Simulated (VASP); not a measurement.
# TaN (P-6m2) in VASP: a series of runs

Aim: see how the results for TaN move with the level of theory and the settings. Levels: PBEsol, PBE. Tasks: single point.

Everything below comes from runs of VASP 6.6.1. Logs are shortened: lines on timing, memory, paths and dates and some standing lists are left out, and cuts for length are marked.

### 1 Starting point

The structure is hexagonal, space group P-6m2 (No. 187). Conventional cell: a = 2.938 Å, b = 2.938 Å, c = 2.883 Å, α = 90.00°, β = 90.00°, γ = 120.00°. Ta (site symmetry -6m2) has 6 N at 2.23 Å as nearest neighbours. N (site symmetry -6m2) is surrounded by 6 Ta at 2.23 Å.

### 2 Single point, PBEsol

Contents of INCAR:

```
ALGO     = Normal         # electronic algorithm
EDIFF    = 1E-7           # SCF threshold, eV
ENCUT    = 520            # plane-wave cutoff, eV
GGA      = PS             # functional
ISIF     = 2              # what is computed and relaxed
ISMEAR   = -1             # smearing method
LASPH    = True           # aspherical terms in the spheres
LCHARG   = False          # write CHGCAR
LREAL    = False          # projectors in reciprocal space
LWAVE    = False          # write WAVECAR
NBANDS   = 15             # bands
NELM     = 80             # most SCF steps
PREC     = Accurate       # precision mode
SIGMA    = 0.05           # smearing width, eV
```

Contents of KPOINTS:

```
k-points
0
Gamma
  10 10 9
```

Contents of POSCAR:

```
TaN
1.0
    2.9380000000      0.0000000000      0.0000000000
   -1.4690000000      2.5443826363      0.0000000000
    0.0000000000      0.0000000000      2.8830000000
Ta N
1 1
Direct
    0.0000000000      0.0000000000      0.5000000000
    0.6666666667      0.3333333333      0.0000000000
```

Potentials or basis: VASP PAW PBE potentials, release 64 (Ta_pv, N).

On the command line:

```bash
cat potpaw_PBE.64/Ta_pv/POTCAR potpaw_PBE.64/N/POTCAR > POTCAR
mpirun -np 1 vasp_std > vasp.out
```

OUTCAR:

```text
EDIFF = 1E-7
   ENCUT = 520
   GGA = PS
   ISIF = 2
   ISMEAR = -1
   LASPH = True
   LREAL = False
   NELM = 80
   PREC = Accurate

 ion  position               nearest neighbor table
   1  0.000  0.000  0.500-   2 2.23   2 2.23   2 2.23   2 2.23   2 2.23   2 2.23
   2  0.667  0.333  0.000-   1 2.23   1 2.23   1 2.23   1 2.23   1 2.23   1 2.23

  LATTYP: Found a hexagonal cell.
 ALAT       =     2.9380000000
 C/A-ratio  =     0.9812797822

  Lattice vectors:

 A1 = (   2.9380000000,   0.0000000000,   0.0000000000)
 A2 = (  -1.4690000000,   2.5443826363,   0.0000000000)
 A3 = (   0.0000000000,   0.0000000000,   2.8830000000)

Analysis of symmetry for initial positions (statically):
=====================================================================
 Subroutine PRICEL returns:
 Original cell was already a primitive cell.

 Routine SETGRP: Setting up the symmetry group for a
 hexagonal supercell.

 Subroutine GETGRP returns: Found 12 space group operations
 (whereof 12 operations were pure point group operations)
 out of a pool of 24 trial point group operations.

The static configuration has the point symmetry D_3h.

Analysis of symmetry for dynamics (positions and initial velocities):
=====================================================================
 Subroutine PRICEL returns:
 Original cell was already a primitive cell.

 Routine SETGRP: Setting up the symmetry group for a
 hexagonal supercell.

 Subroutine GETGRP returns: Found 12 space group operations
 (whereof 12 operations were pure point group operations)
 out of a pool of 24 trial point group operations.

The dynamic configuration has the point symmetry D_3h.

 Subroutine INISYM returns: Found 12 space group operations
 (whereof 12 operations are pure point group operations),
 and found     1 'primitive' translations

----------------------------------------------------------------------------------------

                                     Primitive cell

  volume of cell :      21.5516

  direct lattice vectors                    reciprocal lattice vectors
     2.938000000  0.000000000  0.000000000     0.340367597  0.196511324  0.000000000
    -1.469000000  2.544382636  0.000000000     0.000000000  0.393022648  0.000000000
     0.000000000  0.000000000  2.883000000     0.000000000  0.000000000  0.346860909

  length of vectors
     2.938000000  2.938000000  2.883000000     0.393022648  0.393022648  0.346860909

  position of ions in fractional coordinates (direct lattice)
     0.000000000  0.000000000  0.500000000
     0.666666667  0.333333333  0.000000000

  ion indices of the primitive-cell ions
   primitive index   ion index
                 1           1
                 2           2

----------------------------------------------------------------------------------------

 KPOINTS: k-points

Automatic generation of k-mesh.
 Grid dimensions read from file:
 generate k-points for:   10   10    9

 Generating k-lattice:

  Cartesian coordinates                     Fractional coordinates (reciprocal lattice)
     0.034036760  0.019651132  0.000000000     0.100000000  0.000000000  0.000000000
     0.000000000  0.039302265  0.000000000     0.000000000  0.100000000  0.000000000
     0.000000000  0.000000000  0.038540101     0.000000000  0.000000000  0.111111111

  Length of vectors
     0.039302265  0.039302265  0.038540101

  Shift w.r.t. Gamma in fractional coordinates (k-lattice)
     0.000000000  0.000000000  0.000000000

 Subroutine IBZKPT returns following result:
 ===========================================

 Found     70 irreducible k-points:

 Following reciprocal coordinates:
            Coordinates               Weight
  0.000000  0.000000  0.000000      1.000000
  0.100000 -0.000000  0.000000      6.000000
  0.200000 -0.000000  0.000000      6.000000
  0.300000  0.000000  0.000000      6.000000
  0.400000 -0.000000  0.000000      6.000000
  0.500000  0.000000  0.000000      3.000000
[... 16 lines left out ...]
  0.300000  0.100000  0.111111     24.000000
  0.400000  0.100000  0.111111     24.000000
 [... further k-points ...]
   k-points           NKPTS =     70   k-points in BZ     NKDIM =     70   number of bands    NBANDS=     15
   number of dos      NEDOS =    301   number of ions     NIONS =      2
   total plane-waves  NPLWV =  13824
   dimension x,y,z NGX =    24 NGY =   24 NGZ =   24
   dimension x,y,z NGXF=    48 NGYF=   48 NGZF=   48
   ions per type =               1   1
   NGX,Y,Z   is equivalent  to a cutoff of  13.58, 13.58, 13.84 a.u.
   NGXF,Y,Z  is equivalent  to a cutoff of  27.16, 27.16, 27.68 a.u.
 SYSTEM =  unknown system
   PREC   = accura    normal or accurate (medium, high low for compatibility)
   ISTART =      0    job   : 0-new  1-cont  2-samecut
   ICHARG =      2    charge: 1-file 2-atom 10-const
   ISPIN  =      1    spin polarized calculation?
   LNONCOLLINEAR =      F non collinear calculations
   LSORBIT =      F    spin-orbit coupling
   LASPH  =      T    aspherical Exc in radial PAW
   ENCUT  =  520.0 eV  38.22 Ry    6.18 a.u.   5.46  5.46  5.36*2*pi/ulx,y,z
   NELM   =     80;   NELMIN=  2; NELMDL= -5     # of ELM steps
   EDIFF  = 0.1E-06   stopping-criterion for ELM
   LREAL  =      F    real-space projection
   EDIFFG = 0.1E-05   stopping-criterion for IOM
   NSW    =      0    number of steps for IOM
   IBRION =     -1    ionic relax: 0-MD 1-quasi-New 2-CG
   NFREE  =      0    steps in history (QN), initial steepest desc. (CG)
   ISIF   =      2    stress and relaxation
   ISYM   =      2    0-nonsym 1-usesym 2-fastsym
   POTIM  = 0.5000    time-step for ionic-motion
   TEBEG  =    0.0;   TEEND  =   0.0 temperature during run
   PSTRESS=    0.0 pullay stress
   NELECT =      16.0000    total number of electrons
   NUPDOWN=      -1.0000    fix difference up-down
   EMIN   =  10.00;   EMAX   =-10.00  energy-range for DOS
   EFERMI =   0.00;   METHOD = LEGACY
   ISMEAR =    -1;   SIGMA  =   0.05  broadening in eV -4-tet -1-fermi 0-gaus
   EFERMI_NEDOS =   21; number of points for ismear=-14 and -15
   IALGO  =     38    algorithm
   IMIX   =      4    mixing-type and parameters
     AMIX     =   0.40;   BMIX     =  1.00
     AMIX_MAG =   1.60;   BMIX_MAG =  1.00
  volume/ion in A,a.u.               =      10.78        72.72
  Fermi-wavevector in a.u.,A,eV,Ry     =   1.482365  2.801264 29.897531  2.197407
  Thomas-Fermi vector in A             =   2.596160
   LORBIT       =      0    0 simple, 1 ext, 2 COOP (PROOUT), +10 PAW based schemes
   GGA     = PS    functional components
   LHFCALC =     F    Hartree Fock is set to
   AEXX    =    0.0000 exact exchange contribution
   IVDW    =     0    specifies the selected vdW correction
   LEPSILON=     F    determine dielectric tensor
   LRPA    =     F    only Hartree local field effects (RPA)
 non-spin polarized calculation
  energy-cutoff  :      520.00
  volume of cell :       21.55
 maximum number of plane-waves:       599
 NGX is ok and might be reduce to    24
   NGX = 11   NGY = 11   NGZ = 11

 number of electron      16.0000001 magnetization

 Free energy of the ion-electron system (eV)
  ---------------------------------------------------
  ext. energy  EPLUGINS =         0.00000000
  ---------------------------------------------------
  free energy    TOTEN  =       -23.80343198 eV

  energy without entropy =      -23.80310321  energy(sigma->0) =      -23.80326760

 E-fermi :   8.1359     XC(G=0): -13.5052

 val. band max:        8.0095206855   @ k =   0.0000   0.0000   0.4444
 cond. band min:       8.2984748732   @ k =   0.0000   0.0000   0.3333
 fundamental gap:      0.2889541877
 Fermi energy:         8.1358951327

 k-point     1 :       0.0000    0.0000    0.0000
  band No.  band energies     occupation
      1     -26.6880      2.00000
      2     -26.4216      2.00000
      3     -26.4216      2.00000
      4      -9.6439      2.00000
      5       3.5297      2.00000
      6       3.5297      2.00000
      7       3.8659      2.00000
      8       5.1834      2.00000
      9      10.3071      0.00000
     10      11.6902      0.00000
     11      11.6902      0.00000
     12      12.0708      0.00000
     13      12.0708      0.00000
     14      21.0983      0.00000
     15      21.5278      0.00000

 k-point     2 :       0.1000   -0.0000    0.0000
  band No.  band energies     occupation
      1     -26.6744      2.00000
      2     -26.5291      2.00000
      3     -26.4445      2.00000
      4      -9.4364      2.00000
      5       2.9349      2.00000
      6       3.6858      2.00000
      7       4.1500      2.00000
      8       4.8908      2.00000
      9      10.9915      0.00000
     10      11.3112      0.00000
     11      11.7241      0.00000
     12      11.9653      0.00000
     13      12.3397      0.00000
     14      21.0754      0.00000
     15      21.5139      0.00000

 k-point     3 :       0.2000   -0.0000    0.0000
  band No.  band energies     occupation
      1     -26.8015      2.00000
      2     -26.6385      2.00000
      3     -26.5040      2.00000
      4      -8.8849      2.00000
      5       1.8045      2.00000
      6       4.0782      2.00000
      7       4.2292      2.00000
      8       4.7295      2.00000
      9      10.4365      0.00000
     10      11.7009      0.00000
     11      11.9083      0.00000
     12      12.6139      0.00000
     13      12.8600      0.00000
     14      21.0866      0.00000
     15      21.5006      0.00000

 k-point     4 :       0.3000    0.0000    0.0000
  band No.  band energies     occupation
      1     -27.1218      2.00000
      2     -26.5938      2.00000
      3     -26.5766      2.00000
      4      -8.1753      2.00000
      5       0.7503      2.00000
      6       3.5469      2.00000
      7       4.5180      2.00000
      8       5.0391      2.00000
      9      10.3768      0.00000
     10      11.3950      0.00000
     11      12.3791      0.00000
     12      13.2072      0.00000
     13      14.0045      0.00000
     14      21.3216      0.00000
     15      21.5699      0.00000
[... 307 lines left out ...]
 k-point    22 :       0.2000    0.1000    0.1111
  band No.  band energies     occupation
      1     -26.9744      2.00000
      2     -26.7149      2.00000
      3     -26.5678      2.00000
      4      -8.2835      2.00000
      5       1.3171      2.00000
      6       3.0667      2.00000
      7       4.1487      2.00000
      8       5.6414      2.00000
      9       9.7668      0.00000
     10      11.0933      0.00000
     11      12.4757      0.00000
     12      13.1928      0.00000
     13      14.6071      0.00000
     14      20.8934      0.00000
     15      21.4808      0.00000

 k-point    23 :       0.3000    0.1000    0.1111
  band No.  band energies     occupation
      1     -27.2344      2.00000
      2     -26.6715      2.00000
      3     -26.6515      2.00000
      4      -7.6946      2.00000
      5       0.4909      2.00000
      6       2.8355      2.00000
      7       4.0817      2.00000
      8       5.8288      2.00000
      9       9.9930      0.00000
     10      11.4068      0.00000
     11      12.6467      0.00000
     12      13.6821      0.00000
     13      15.8253      0.00000
     14      21.0851      0.00000
     15      21.5065      0.00000

 k-point    24 :       0.4000    0.1000    0.1111
  band No.  band energies     occupation
      1     -27.3902      2.00000
      2     -26.7035      2.00000
      3     -26.6432      2.00000
      4      -7.3139      2.00000
      5       0.0244      2.00000
      6       2.6959      2.00000
      7       3.9248      2.00000
      8       5.8198      2.00000
      9      10.6600      0.00000
     10      11.7029      0.00000
     11      12.6260      0.00000
     12      13.8948      0.00000
     13      17.0694      0.00000
     14      19.8902      0.00000
     15      21.4803      0.00000

 [... further k-points ...]

------------------------ aborting loop because EDIFF is reached ----------------------------------------

  FORCE on cell =-STRESS in cart. coord.  units (eV):
  Direction    XX          YY          ZZ          XY          YZ          ZX
  --------------------------------------------------------------------------------------
  -------------------------------------------------------------------------------------
  Total       -0.5437302     -0.5437302     -0.5617467      0.0000000      0.0000000      0.0000000
  in kB      -40.4217553    -40.4217553    -41.7611323      0.0000000      0.0000000      0.0000000
  external PRESSURE =     -40.8682143 kB  Pullay stress =       0.0000000 kB

 VOLUME and BASIS-vectors are now :
 -----------------------------------------------------------------------------
  energy-cutoff  :      520.00
  volume of cell :       21.55
      direct lattice vectors                 reciprocal lattice vectors
     2.938000000  0.000000000  0.000000000     0.340367597  0.196511324  0.000000000
    -1.469000000  2.544382636  0.000000000     0.000000000  0.393022648  0.000000000
     0.000000000  0.000000000  2.883000000     0.000000000  0.000000000  0.346860909

 POSITION                                       TOTAL-FORCE (eV/Angst)
 -----------------------------------------------------------------------------------
      0.00000      0.00000      1.44150         0.000000     -0.000000      0.000000
      1.46900      0.84813      0.00000        -0.000000      0.000000      0.000000
 -----------------------------------------------------------------------------------
    total drift:                               -0.000000      0.000000      0.000000

  FREE ENERGIE OF THE ION-ELECTRON SYSTEM (eV)
  ---------------------------------------------------
  free  energy   TOTEN  =       -23.8034319817 eV

  energy  without entropy=      -23.8031032134  energy(sigma->0) =      -23.80326760
```

Wall time 12 s (1 thread of Intel Xeon Platinum 8259CL at 2.50GHz (Skylake/Cascade Lake), shared host); peak memory 0.15 GiB.

What came out:

| Quantity | Value |
| --- | --- |
| Free energy | -23.8034 eV |
| Pressure | -4.1 GPa |
| Band gap on the k mesh | none (metal or under the smearing width) |

Stress tensor (GPa, compression positive):
```
-4.04  0.00  0.00
 0.00 -4.04  0.00
 0.00  0.00 -4.18
```

Levels at points of the mesh, in eV from the Fermi level:
```csv
k point,band 6,band 7,band 8,band 9,band 10,band 11
"(0.00, 0.00, 0.00)",-4.61,-4.27,-2.95,2.17,3.55,3.55
"(0.50, 0.00, 0.00)",-5.24,-3.54,-3.21,2.94,4.00,5.17
```

Caveat: the PAW data sets were made with another functional, which shifts forces and pressure a little.

(Part 1 of 2 ends here.)
